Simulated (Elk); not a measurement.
TaN: equation of state with LDA

TaN:

```
Ta N
1.0
     0.00000    2.21132    2.21132
     2.21132    0.00000    2.21132
     2.21132    2.21132    0.00000
Ta N
1 1
Cartesian
  2.2113 2.2113 2.2113
  0.0000 0.0000 0.0000
```

The cell comes from a database or a generator and needn't be the stable form of this composition.

```
Program             : Elk 11.2.3 (patched build)
Task                : equation of state
Functional          : LDA
Potentials or basis : APW+lo converged
rgkmax              : 10
k mesh              : 10 × 10 × 10
Occupations         : fermi-dirac, width 0.05 eV
Spin                : no spin polarisation
Muffin-tin radii    : N 1.53, Ta 2.38 bohr
gmaxvr              : 20
lmaxapw             : 10
lmaxo               : 8
nrmtscf             : 1.5
nxlo                : 2
lorbcnd             : yes
nempty              : 8
epspot              : 1e-06
epsengy             : 1e-05
maxscl              : 120
tforce              : yes
```

```yaml
Equilibrium_volume: 10.27 Å³/atom
Bulk_modulus: 373 GPa
Pressure_derivative_of_the_bulk_modulus: 4.4
```

Energy against volume, from the lowest point:
| volume (Å³/atom) | energy (meV/atom) |
| --- | --- |
| 10.164 | 0.00 |
| 10.381 | 0.07 |
| 10.597 | 10.16 |
| 10.813 | 29.17 |
| 11.030 | 56.16 |
| 11.246 | 90.26 |
| 11.462 | 130.71 |

All runs of the series together: 3.3 min on 4 threads of Arm Neoverse V1, on a shared host.

Spin-orbit coupling is left out, which matters for the levels of Ta.
